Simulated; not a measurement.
# YSi2Pd2: where the electrons are, part 2 of 2

Aim: see in YSi2Pd2 how the density differs from that of free atoms, which states sit where, how compression changes the bonding charge, how the functional moves the density and where a hole goes. The geometry is as listed and is not relaxed.

DFT PBE, scalar-relativistic, plane waves, PAW. Earlier steps stand in the parts before.

### Step 5. The cell at 90 % of its volume

The COD entry's cell or inner coordinates are ideal or old and differ from later refinements, so a difference from it is no clean test against experiment.

Fractional coordinates and the k mesh are kept.

The input, input.yaml:

```yaml
crystal:
  lattice:
    - [3.9826437115, 0.0, 0.0]
    - [0.0, 3.9826437115, 0.0]
    - [-1.9913218557, -1.9913218557, 4.7511732616]
  atoms:
    - { symbol: "Y", position: [0.0, 0.0, 0.0] }
    - { symbol: Si, position: [0.375, 0.375, 0.75] }
    - { symbol: Si, position: [0.625, 0.625, 0.25] }
    - { symbol: Pd, position: [0.25, 0.75, 0.5] }
    - { symbol: Pd, position: [0.75, 0.25, 0.5] }
basis:
  ecutwfc: 420
  fft_grid_basis: typed
kpoints:
  mp_grid: { grid: [10, 10, 10] }
hamiltonian:
  xc: pbe
  pseudopotentials: { kind: paw }
scf:
  occupations: { method: gaussian, width: 0.05 }
output:
  forces: true
  stress: true
  eigenvalues: true
  bader: true
  write_density: true
  volumetric_format: npy
  elf: true
```

Command:

```
> dft run input.yaml --threads 2 --pin off --max-ram 4096MiB --backend cpu --events-out ev --progress --plain --runs-dir out
```

Log, cut to the lines that bear on the results:

```text
Warning: RAYON_NUM_THREADS=2 ignored (pool sized by the plan → 2); use --threads N
[...]
Pseudopotentials: kind: paw
Pseudopotential: Y, paw, valence charge 11, recommended cutoff 420 eV (normal), Y.paw
Pseudopotential: Si, paw, valence charge 4, recommended cutoff 420 eV (normal), Si.paw
Pseudopotential: Pd, paw, valence charge 18, recommended cutoff 420 eV (normal), Pd.paw
Functional definition: PBE
[...]
Crystal: 5 atoms, lattice volume = 75.361 Å³
Basis set: ecut = 420 eV, 1459 PW (Γ), exchange–correlation on 54×54×80 points (8 copies of the dense FFT grid, shifted against one another)
Bands: 33, of which v1, the nominal top of the filled ones, is band 28 counted from 1 (27 counted from 0)
Symmetry: 16 space group operations
Space group: I4/mmm (ITA 139), of the structure as read, at distance tolerance 4.2e-5 Å
k-points: 102 of 1000
[...]
SCF converged after 6 iterations
Free energy (F): -19069.772364 eV
[...]
E sigma→0 (E₀):  -19069.770445 eV
Entropy (-TS):   -0.003838 eV (-0.768 meV/atom)
Fermi energy:    16.685512 eV
[...]
--- Forces (eV/Å), atoms counted from 1 ---
  atom   1  Y      0.00000000     0.00000000     0.00000000
  atom   2  Si     0.00000000     0.00000000     2.47410829
  atom   3  Si    -0.00000000    -0.00000000    -2.47410829
  atom   4  Pd     0.00000000    -0.00000000     0.00000000
  atom   5  Pd    -0.00000000     0.00000000    -0.00000000
[...]
--- Stress (GPa, compression-positive) ---
       28.948454       0.000000      -0.000000
        0.000000      28.948454      -0.000000
       -0.000000      -0.000000      23.570051
  P = ⅓ Tr σ = 27.1557 GPa (271.557 kbar)
--- Band table (eV; the first three rows and the last of 102) ---
[...]
--- Bader charges: 5 sites ---
  site symbol  charge [e]  shift [e]
     0      Y      1.6185     0.0000
     1     Si      0.3085     0.0126
     2     Si      0.3085     0.0126
     3     Pd     -1.1177     0.0126
     4     Pd     -1.1177     0.0126
  estimated error of the sums over rays = 6.8e-4 e
```

Wall time 41 s (2 threads of Arm Neoverse N1, shared host); peak memory 0.48 GiB.

Deformation density at this volume.

Deformation density in a lattice plane of the grid's cell (edges 3.98 and 3.98 Å, at 0.500 of the third edge), which holds Pd.

Ten even steps from ' ' (-217.77 × 10⁻³ e/Å³) to '@' (133.06 × 10⁻³ e/Å³):
```
##**++==--::::::--==++**##########******########
**++--::..      ..::--++**######################
**==::..::::::::::..::==**########******########
++--  ..==######==..  --++**####**********####**
++::    ==%%@@%%==    ::++**####**********####**
++--  ..==######==..  --++**####**********####**
**==::..::::::::::..::==**########******########
**++--::..      ..::--++**######################
##**++==--::::::--==++**##########******########
####****++++++++++****######****++++++++++****##
##########******##########**++==--::::::--==++**
**######################**++--::..      ..::--++
**########******########**==::..::::::::::..::==
++**####**********####**++--  ..==######==..  --
++**####**********####**++::    ==%%@@%%==    ::
++**####**********####**++--  ..==######==..  --
**########******########**==::..::::::::::..::==
**######################**++--::..      ..::--++
##########******##########**++==--::::::--==++**
####****++++++++++****######****++++++++++****##
```
Columns run along the first of these edges and rows up along the second, over one cell in 24 and 20 even steps from the bottom left corner. Atoms in the plane (fractional): Pd at (0.25, 0.75), Pd at (0.75, 0.25).

**Describe the bonding charge.**

Pd–Si (2.32 Å): Δρ is +0.08 e/Å³ at the midpoint, where it peaks: charge gathers in the bond, as in covalent bonding. Si–Si (2.38 Å): Δρ is +0.1 e/Å³ at the midpoint, where it peaks: covalent bond charge. Si–Y (3.06 Å): Δρ is +0.008 e/Å³ at the midpoint, so little bond charge builds up halfway. Outside the cores the largest gain is 0.1 e/Å³, 1.2 Å from a Si nucleus, and the largest loss 0.1 e/Å³, at the edge of the Pd core regions. The rearranged charge, half the integral of |Δρ|, is about 0.27 e an atom. Bader charges: Y +1.62, Si +0.31 and Pd −1.12 e.

### Step 6. The same cell with PBEsol

The input, input.yaml:

```yaml
crystal:
  lattice:
    - [4.125, 0.0, 0.0]
    - [0.0, 4.125, 0.0]
    - [-2.0625, -2.0625, 4.921]
  atoms:
    - { symbol: "Y", position: [0.0, 0.0, 0.0] }
    - { symbol: Si, position: [0.375, 0.375, 0.75] }
    - { symbol: Si, position: [0.625, 0.625, 0.25] }
    - { symbol: Pd, position: [0.25, 0.75, 0.5] }
    - { symbol: Pd, position: [0.75, 0.25, 0.5] }
basis:
  ecutwfc: 420
  fft_grid_basis: typed
kpoints:
  mp_grid: { grid: [10, 10, 10] }
hamiltonian:
  xc: pbesol
  pseudopotentials: { kind: paw }
scf:
  occupations: { method: gaussian, width: 0.05 }
output:
  forces: true
  stress: true
  eigenvalues: true
  bader: true
  write_density: true
  volumetric_format: npy
```

Command:

```
> dft run input.yaml --threads 2 --pin off --max-ram 4096MiB --backend cpu --events-out ev --progress --plain --runs-dir out
```

Log, cut to the lines that bear on the results:

```text
Warning: RAYON_NUM_THREADS=2 ignored (pool sized by the plan → 2); use --threads N
[...]
Pseudopotentials: kind: paw
Pseudopotential: Y, paw, valence charge 11, recommended cutoff 420 eV (normal), Y.paw
Pseudopotential: Si, paw, valence charge 4, recommended cutoff 420 eV (normal), Si.paw
Pseudopotential: Pd, paw, valence charge 18, recommended cutoff 420 eV (normal), Pd.paw
Functional definition: PBEsol
[...]
Crystal: 5 atoms, lattice volume = 83.734 Å³
Basis set: ecut = 420 eV, 1661 PW (Γ), exchange–correlation on 60×60×80 points (8 copies of the dense FFT grid, shifted against one another)
Bands: 33, of which v1, the nominal top of the filled ones, is band 28 counted from 1 (27 counted from 0)
Symmetry: 16 space group operations
Space group: I4/mmm (ITA 139), of the structure as read, at distance tolerance 4.4e-5 Å
k-points: 102 of 1000
[...]
SCF converged after 6 iterations
Free energy (F): -18856.367322 eV
[...]
E sigma→0 (E₀):  -18856.365292 eV
Entropy (-TS):   -0.004060 eV (-0.812 meV/atom)
Fermi energy:    14.537225 eV
[...]
--- Forces (eV/Å), atoms counted from 1 ---
  atom   1  Y      0.00000000    -0.00000000     0.00000000
  atom   2  Si    -0.00000000     0.00000000     1.17149814
  atom   3  Si    -0.00000000     0.00000000    -1.17149814
  atom   4  Pd     0.00000000     0.00000000    -0.00000000
  atom   5  Pd     0.00000000     0.00000000     0.00000000
[...]
--- Stress (GPa, compression-positive) ---
        1.923165       0.000000       0.000000
        0.000000       1.923165       0.000000
        0.000000       0.000000      -1.344662
  P = ⅓ Tr σ = 0.8339 GPa (8.339 kbar)
--- Band table (eV; the first three rows and the last of 102) ---
[...]
--- Bader charges: 5 sites ---
  site symbol  charge [e]  shift [e]
     0      Y      1.6562     0.0000
     1     Si      0.1274     0.0032
     2     Si      0.1274     0.0032
     3     Pd     -0.9554     0.0032
     4     Pd     -0.9555     0.0032
  estimated error of the sums over rays = 8.2e-4 e
```

Wall time 42 s (2 threads of Arm Neoverse N1, shared host); peak memory 0.49 GiB.

### Step 7. Removing 0.25 electron a cell

A uniform background keeps the cell neutral, and the atoms stay fixed.

The input, input.yaml:

```yaml
crystal:
  lattice:
    - [4.125, 0.0, 0.0]
    - [0.0, 4.125, 0.0]
    - [-2.0625, -2.0625, 4.921]
  atoms:
    - { symbol: "Y", position: [0.0, 0.0, 0.0] }
    - { symbol: Si, position: [0.375, 0.375, 0.75] }
    - { symbol: Si, position: [0.625, 0.625, 0.25] }
    - { symbol: Pd, position: [0.25, 0.75, 0.5] }
    - { symbol: Pd, position: [0.75, 0.25, 0.5] }
total_charge: 0.25
basis:
  ecutwfc: 420
  fft_grid_basis: typed
kpoints:
  mp_grid: { grid: [10, 10, 10] }
hamiltonian:
  xc: pbe
  pseudopotentials: { kind: paw }
scf:
  occupations: { method: gaussian, width: 0.05 }
output:
  forces: true
  stress: true
  eigenvalues: true
  bader: true
  write_density: true
  volumetric_format: npy
```

Command:

```
> dft run input.yaml --threads 2 --pin off --max-ram 4096MiB --backend cpu --events-out ev --progress --plain --runs-dir out
```

Log, cut to the lines that bear on the results:

```text
Warning: RAYON_NUM_THREADS=2 ignored (pool sized by the plan → 2); use --threads N
[...]
Pseudopotentials: kind: paw
Pseudopotential: Y, paw, valence charge 11, recommended cutoff 420 eV (normal), Y.paw
Pseudopotential: Si, paw, valence charge 4, recommended cutoff 420 eV (normal), Si.paw
Pseudopotential: Pd, paw, valence charge 18, recommended cutoff 420 eV (normal), Pd.paw
Functional definition: PBE
[...]
Crystal: 5 atoms, lattice volume = 83.734 Å³
Basis set: ecut = 420 eV, 1661 PW (Γ), exchange–correlation on 60×60×80 points (8 copies of the dense FFT grid, shifted against one another)
Bands: 33, of which v1, the nominal top of the filled ones, is band 27 counted from 1 (26 counted from 0)
Symmetry: 16 space group operations
Space group: I4/mmm (ITA 139), of the structure as read, at distance tolerance 4.4e-5 Å
k-points: 102 of 1000
[...]
SCF converged after 7 iterations
Free energy (F): -19074.245593 eV
[...]
E sigma→0 (E₀):  -19074.243775 eV
Entropy (-TS):   -0.003636 eV (-0.727 meV/atom)
Fermi energy:    14.604719 eV
[...]
--- Forces (eV/Å), atoms counted from 1 ---
  atom   1  Y     -0.00000000     0.00000000     0.00000000
  atom   2  Si    -0.00000000     0.00000000     1.29842276
  atom   3  Si    -0.00000000     0.00000000    -1.29842276
  atom   4  Pd     0.00000000     0.00000000     0.00000000
  atom   5  Pd     0.00000000     0.00000000     0.00000000
[...]
--- Stress (GPa, compression-positive) ---
        8.411092       0.000000       0.000000
        0.000000       8.411092       0.000000
        0.000000       0.000000       4.651809
  P = ⅓ Tr σ = 7.1580 GPa (71.580 kbar)
--- Band table (eV; the first three rows and the last of 102) ---
[...]
--- Bader charges: 5 sites ---
  site symbol  charge [e]  shift [e]
     0      Y      1.7302     0.0000
     1     Si      0.1406     0.0032
     2     Si      0.1407     0.0032
     3     Pd     -0.8808     0.0032
     4     Pd     -0.8807     0.0032
  estimated error of the sums over rays = 8.1e-4 e
```

It took 45 s on 2 threads of Arm Neoverse N1, shared host; peak memory 0.49 GiB.

Change of density for each electron removed.

Density after less before, for each carrier, in a lattice plane of the grid's cell (edges 4.12 and 4.12 Å, at 0.500 of the third edge), which holds Pd.

Ten even steps from '0' (-67.99 × 10⁻³ per Å³) to '9' (-4.98 × 10⁻³ per Å³):
```
998888888889999999999999
987547974578999999999999
986104740168999999899999
987423532478999998889999
989864446898999988888999
987423532478999998889999
986104740168999999899999
987547974578999999999999
998888888889999999999999
999999999999999999999999
999999999999998888888889
999999999999987547974578
999999899999986104740168
999998889999987423532478
999988888999989864446898
999998889999987423532478
999999899999986104740168
999999999999987547974578
999999999999998888888889
999999999999999999999999
```
Columns run along the first of these edges and rows up along the second, over one cell in 24 and 20 even steps from the bottom left corner. Atoms in the plane (fractional): Pd at (0.25, 0.75), Pd at (0.75, 0.25).

**Where does the doped charge go?**

- In space (atomic cells sized by Bader volumes, not orbital character) the change of density that the hole brings, screening included, divides as Pd about 40 %, Si about 35 % and Y about 25 %; this need not match the band edge's orbital character.
- Outside the cores it is densest at the edge of the Pd core regions.
- There is almost no counter-flow of charge.

### Step 8. Summary of results

The summary covers parts 1 to 2.

```
                     quantity                                                            value
              gap on the mesh                                                     none (metal)
                     pressure                                                          5.9 GPa
                Bader charges                                    Y +1.68, Si +0.08, Pd -0.92 e
the states at the Fermi level                       Y 4d (35 %), Si 3p (30 %) and Pd 4d (30 %)
               at 90 % volume  27.2 GPa, gap none (metal), Bader Y +1.62, Si +0.31, Pd -1.12 e
                  with PBEsol                     gap none (metal), 0.8 GPa, 42 s against 46 s
```

Pd–Si (2.40 Å): Δρ is +0.08 e/Å³ at the midpoint, where it peaks: a build-up of bond charge, the mark of a shared pair. Si–Si (2.46 Å): Δρ is +0.09 e/Å³ at the midpoint, where it peaks: covalent bond charge. Pd–Si goes from 2.40 to 2.32 Å with the volume, and the deformation density at its midpoint stays at +0.08 e/Å³. In space (atomic cells sized by Bader volumes, not orbital character) the change of density that the hole brings, screening included, divides as Pd about 40 %, Si about 35 % and Y about 25 %; this need not match the band edge's orbital character.
